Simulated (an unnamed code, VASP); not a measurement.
Given: the input of a run of VASP 6.6.1 on Cu.

The input INCAR:

```
SYSTEM = Cu
PREC = Accurate
ENCUT = 520
EDIFF = 1E-6
ISMEAR = -1
SIGMA = 0.05
LREAL = .FALSE.
LASPH = .TRUE.
NELM = 80
ALGO = Normal
ISIF = 2
LWAVE = .FALSE.
LCHARG = .FALSE.
GGA = CA
NBANDS = 12
```

File KPOINTS:

```
regular mesh
0
G
  13 13 13
  0 0 0
```

POSCAR

```
Cu
1.0
   -1.4331098516      1.4331098516      1.3668457257
    1.4331098516     -1.4331098516      1.3668457257
    1.4331098516      1.4331098516     -1.3668457257
Cu
1
Direct
    0.0000000000      0.0000000000      0.0000000000
```

Potentials or basis: VASP PAW LDA potentials, release 64 (Cu).

The run is started by

```bash
$ cat potpaw_LDA.64/Cu/POTCAR > POTCAR
$ mpirun -np 1 vasp_std > vasp.out
```

Task: Set up the same calculation for the unnamed code. Potentials there: unnamed-code PAW.

Result: As run (the cutoff follows the program's own potentials):

Contents of input.yaml:

```yaml
crystal:
  lattice:
    - [-1.4331098516, 1.4331098516, 1.3668457257]
    - [1.4331098516, -1.4331098516, 1.3668457257]
    - [1.4331098516, 1.4331098516, -1.3668457257]
  atoms:
    - { symbol: Cu, position: [0.0, 0.0, 0.0] }
hamiltonian:
  xc: lda
  pseudopotentials: { kind: paw }
kpoints:
  mp_grid: { grid: [13, 13, 13] }
scf:
  occupations: { method: fermi_dirac, width: 0.05 }
output:
  forces: true
  stress: true
  eigenvalues: true
```

Potentials or basis: unnamed-code PAW.

Command:

```console
$ dft run input.yaml --threads 2 --pin off --max-ram 5632MiB --backend cpu --events-out ev --progress --plain --runs-dir out
```

Both were run:

|  | VASP | unnamed code | unnamed code less VASP |
| --- | --- | --- | --- |
| gap on the k mesh at the Fermi level (eV) | none | none | - |
| pressure (GPa) | -3.8 | -4.7 | -0.84 |
| largest component of the traceless stress (GPa) | 0.15 | 0.09 | -0.052 |

A gap of «none» marks a metal or a gap that the smearing closes. The two sets of potentials don't hold the same shells in valence.

Caveats: the PAW data sets come from PBE, with cores solved anew for the run's functional, which leaves a small shift of forces and pressure (unnamed code).

Time and hardware:

- unnamed code: 1.1 s of wall time on 2 threads of an Arm Neoverse V2, started by `dft run input.yaml --threads 2 --pin off --max-ram 5632MiB --backend cpu --events-out ev --progress --plain --runs-dir out`.

Each time is that of a single run on a shared host, so it is rough. A time includes anything else that the run computed. The unnamed code was a development build. These times show the scale of the cost.
